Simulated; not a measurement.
How much do the gradients of Li2SnH6O6 depend on the method?

Cell: a computed structure from the Materials Project (it need not be an observed phase).

Space group P2_1/c (No. 14); a = 5.2310, b = 5.6332, c = 10.0886 Å, β = 114.10°.

```
site  Wyckoff  site symmetry       x       y       z
  Li       4e              1  0.0636  0.7305  0.6581
  Sn       2b             -1  0.5000  0.0000  0.0000
  H7       4e              1  0.0033  0.8225  0.8794
 H11       4e              1  0.3331  0.4207  0.0626
 H15       4e              1  0.5584  0.7530  0.2309
 O19       4e              1  0.1140  0.9064  0.8342
 O23       4e              1  0.2561  0.2584  0.0488
 O27       4e              1  0.4139  0.7544  0.1308
```

One atom of each set is listed.

First run. Level of theory: DFT, PBE, plane waves and PAW, scalar-relativistic, 420 eV cutoff, Γ-centred 4×4×3 k-points, Fermi–Dirac smearing 0.02 eV.

```csv
site,V_zz (10²¹ V/m²),η
Li,0.15,0.38
Sn,3.98,0.30
H7,3.28,0.07
H11,3.55,0.04
H15,3.67,0.06
O19,10.01,0.87
O23,10.25,0.74
O27,10.73,0.88
```

Second run. The same atoms and settings, except that the functional is PBEsol.

(1) Given the first result, estimate the second.

## Answers

(1) 

```csv
site,V_zz,η,change of V_zz
Li,0.15,0.38,0.00
Sn,4.00,0.27,+0.02
H7,3.33,0.06,+0.05
H11,3.60,0.04,+0.05
H15,3.72,0.06,+0.05
O19,9.63,0.89,-0.38
O23,9.79,0.76,-0.46
O27,10.28,0.91,-0.45
```

The largest change of V_zz is on O23, from 10.25 to 9.79. In per cent, |V_zz| changes by 0 on Sn, +1 to +2 on H, -4 on O (all sites that start above 0.5).

Without spin–orbit coupling (the program notes it for Sn) the gradients can shift by some per cent, and by up to a factor of two, as the program warns.
For the first run: With these PAW files V_zz is typically within 2 to 3 % of all-electron values, but misses above 10 % occur on Li.
For the second run: The largest force is 0.4 eV/Å, so the atoms aren't at the calculated equilibrium and relaxing them would move these values.

Run times: of two timed runs behind this (inputs of 30 atoms), the shorter needed 60 s of wall time and the longer 67 s, on one thread of Arm Neoverse V1. Launch command: `dft run input.yaml --threads 1 --pin off --max-ram 2560MiB --backend cpu --events-out ev --progress --plain --runs-dir out`. The hosts were shared, and the program was a development build.
